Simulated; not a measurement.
SiO2:

```
Si O
1.0
     3.97557    2.29530    2.61654
    -3.97557    2.29530    2.61654
     0.00000   -4.59060    2.61654
Si O
3 6
Direct
  0.28433 0.50000 0.71567
  0.50000 0.71567 0.28433
  0.71567 0.28433 0.50000
  0.33352 0.66648 0.00000
  0.66648 0.00000 0.33352
  0.00000 0.33352 0.66648
  0.69051 0.50000 0.30949
  0.50000 0.30949 0.69051
  0.30949 0.69051 0.50000
```

The cell comes from a database or a generator and needn't be the stable form of this composition.

- Program: an electronic-structure code
- Task: relaxation of cell and atoms
- Functional: BLYP
- Dispersion: D3(BJ)
- Potentials or basis: built-in PAW
- Cutoff: 420 eV (not typed: the program's choice for these potentials)
- k mesh: 5 × 5 × 5
- Occupations: fermi-dirac, width 0.05 eV
- Spin: no spin polarisation

At the start: volume 15.92 Å³/atom.

Question: How do energy, volume and symmetry change on relaxing?

Answer: It ends after 8 steps and the volume is 15.97 Å³/atom (+0.3 %); space group R32 (No. 155, to 0.05 Å).

Step by step:
```csv
step,energy change (eV),largest force (eV/Å),volume (Å³)
1,0.0000,0.3994,143.26
2,-0.0157,0.2650,144.09
3,-0.0245,0.0742,144.83
4,-0.0302,0.1202,143.81
5,-0.0309,0.0081,143.76
6,-0.0334,0.0087,143.76
7,-0.0335,0.0005,143.75
8,-0.0336,0.0006,143.75
```

Final structure:
```
CELL_PARAMETERS angstrom
3.96393 2.28858 2.64092
-3.96393 2.28858 2.64092
0.00000 -4.57715 2.64092
ATOMIC_POSITIONS crystal
Si 0.28293 0.50000 0.71707
Si 0.50000 0.71707 0.28293
Si 0.71707 0.28293 0.50000
O 0.32950 0.67050 0.00000
O 0.67050 0.00000 0.32950
O 0.00000 0.32950 0.67050
O 0.69342 0.50000 0.30658
O 0.50000 0.30658 0.69342
O 0.30658 0.69342 0.50000
```

Caveat: the plane-wave basis is chosen anew once the cell has moved, so the energies of steps on either side of that aren't comparable; the pressure holds a Pulay correction of +0.6 GPa for the finite cutoff; the PAW data sets come from PBE, with cores solved anew for the run's functional, which leaves a small shift of forces and pressure.

The BLYP+D3(BJ) cell relaxation behind this (9 atoms in its input) took 23 s of wall time on 4 threads of Arm Neoverse V1, with a peak memory of 0.45 GiB. Command: `dft run input.yaml --threads 4 --pin off --max-ram 11264MiB --backend cpu --events-out ev --progress --plain --runs-dir out`. The host was shared, so the time is rough. The program was a development build.
